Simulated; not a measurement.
# Al$_{2}$O$_{3}$: a sublattice moved along a line

Theory: DFT LDA, scalar-relativistic, plane waves, PAW. Settings: plane waves to 420 eV, k-mesh 12×12×4 (Γ-centred), Gaussian smearing 0.05 eV. No spin polarisation. Energies are free energies at this smearing, counted from the undisturbed cell; pressure is positive in compression.

Zero of the scan (relaxed at this level; this form isn't the usual structure):

```
Al O
1.0
     2.83811    0.00000    0.00000
    -1.41905    2.45787    0.00000
     0.00000    0.00000    9.33995
Al O
2 3
Direct
  0.00000 0.00000 0.14696
  0.00000 0.00000 0.85304
  0.33333 0.66667 0.21842
  0.66667 0.33333 0.00000
  0.33333 0.66667 0.78158
```

The cell holds layers and no dispersion correction was added, so their binding is poorly described.

Every O atom is moved by x along the Cartesian unit vector (0.000, 0.000, 1.000); the cell and all other atoms stay fixed.

```tsv
x (Å)	ΔE (meV/cell)	force along x on the moved atoms (eV/Å)	pressure (GPa)	gap on the mesh (eV)
-0.3000	1680.9	10.60	4.2	0.81
-0.1500	435.8	5.75	1.1	3.78
0.0000	0.0	0.00	0.0	5.18
0.0375	27.5	-1.47	0.0	5.05
0.0750	?	?	0.2	4.72
0.1125	?	?	0.6	4.28
0.1875	676.6	-7.09	1.7	3.06
0.2250	966.5	-8.36	2.4	2.31
0.2625	1302.6	-9.55	3.2	1.55
```

By symmetry 0.3000 repeats -0.3000, -0.2250 repeats 0.2250, 0.1500 repeats -0.1500, -0.0750 repeats 0.0750 in energy; the slope of the energy along the path changes sign there.

(1) Give the withheld values.

Answers

(1) ΔE (meV/cell) at x (Å) = 0.0750: 109.8; force along x on the moved atoms (eV/Å) at x (Å) = 0.0750: -2.92; ΔE (meV/cell) at x (Å) = 0.1125: 246.3; force along x on the moved atoms (eV/Å) at x (Å) = 0.1125: -4.35.

Cost: 9 runs of about 1.2 core-minutes in all, on Intel Xeon Platinum 8259CL (Skylake/Cascade Lake) (shared hosts).